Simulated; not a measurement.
Input and command of a plane-wave DFT calculation:

```yaml
crystal:
  lattice:
    - [3.0383804081, 0.0, 0.0]
    - [-1.519190204, 2.6645382892, 0.0]
    - [0.0, 0.0, 18.6782677275]
  atoms:
    - { symbol: Ti, position: [0.0, 0.0, 0.0] }
    - { symbol: Ti, position: [0.0, 0.0, 0.5] }
    - { symbol: Ti, position: [0.3333333333, 0.6666666667, 0.1270963032] }
    - { symbol: Ti, position: [0.6666666667, 0.3333333333, 0.6270963032] }
    - { symbol: Ti, position: [0.3333333333, 0.6666666667, 0.3729036968] }
    - { symbol: Ti, position: [0.6666666667, 0.3333333333, 0.8729036968] }
    - { symbol: Al, position: [0.0, 0.0, 0.25] }
    - { symbol: Al, position: [0.0, 0.0, 0.75] }
    - { symbol: C, position: [0.3333333333, 0.6666666667, 0.5694243654] }
    - { symbol: C, position: [0.6666666667, 0.3333333333, 0.0694243654] }
    - { symbol: C, position: [0.3333333333, 0.6666666667, 0.9305756346] }
    - { symbol: C, position: [0.6666666667, 0.3333333333, 0.4305756346] }
basis:
  ecutwfc: 500
kpoints:
  mp_grid: { grid: [12, 12, 2] }
hamiltonian:
  xc: r2scan
scf:
  occupations: { method: gaussian, width: 0.1 }
output:
  forces: true
  stress: true
  eigenvalues: true
relax:
  adjacent_minimum: "off"
  f_tol: 0.008
  max_steps: 40
  cell: { stress_tol: 0.015, fix: [a, angles] }
```

```bash
dft run input.yaml --threads 2 --pin off --max-ram 5120MiB --backend cpu --events-out ev --progress --plain --runs-dir out
```

Processor: Intel(R) Xeon(R) 6975P-C (Granite Rapids), 2 threads, on a host shared with other jobs.

Estimate time, memory and problem size.

About 2.6 min on 2 threads of Intel(R) Xeon(R) 6975P-C (Granite Rapids), on a shared host, peak memory 1.6 GiB. It solves 59 bands at 148 k points (the mesh reduced by symmetry) with about 3877 plane waves (on the last cell), in 34 SCF iterations over 5 ionic steps.
